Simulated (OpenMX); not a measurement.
## NaTiO2 under changes of volume

One of the cells (10.613 Å³/atom); the others are scaled copies at fixed shape and fractional positions:

```
Ti Na O
1.0
     1.50659    0.86983    5.39905
    -1.50659    0.86983    5.39905
     0.00000   -1.73966    5.39905
Ti Na O
1 1 2
Direct
  0.50000 0.50000 0.50000
  0.00000 0.00000 0.00000
  0.23620 0.23620 0.23620
  0.76380 0.76380 0.76380
```

The cell comes from a database or a generator and needn't be the stable form of this composition.

* Program: OpenMX 3.8.5
* Functional: LDA
* Potentials or basis: OpenMX 2013 LDA set, Ti7.0-s3p2d2, Na9.0-s3p2d1, O6.0-s2p2d1, fixed grid of 35 × 35 × 35 points
* k mesh: 11 × 11 × 11
* Occupations: fermi-dirac, width 0.05 eV
* Spin: no spin polarisation

```csv
volume (Å³/atom),energy over the lowest point (meV/atom),largest force (eV/Å)
9.976,0.00,0.676
10.188,0.21,0.456
10.401,5.37,0.252
10.613,14.93,0.062
10.825,28.36,0.117
11.038,45.35,0.282
11.250,?,?
```

Task: What does the run at 11.250 Å³/atom give?

Result: Energy over the lowest point 65.51 meV/atom; largest force 0.437 eV/Å.

Worked out: A Birch-Murnaghan fit of order 3 (a polynomial in V^(-2/3)) to the other rows has its minimum at 10.07 Å³/atom with B0 = V·E''(V) = 189 GPa and B' = 4.6 at fixed shape and positions, which overstates the stiffness. It gives 65.34 meV/atom at 11.250 Å³/atom, against the run's 65.51.

Energies are extrapolated to zero smearing.

Caveats: the basis of atomic orbitals isn't converged, which shifts pressures, moduli and gaps; an odd number of electrons without spin polarisation forces a metal; a magnetic or distorted state may lie lower.

Cost: 7 timed runs behind this (LDA single point; inputs of 4 atoms) took 4.9 to 5.5 min of wall time each (median 5.1 min), on one thread of Arm Neoverse V1. Launch command: `openmx NaTiO2.dat -nt 1 > NaTiO2.std`. The hosts were shared, so the times are rough.
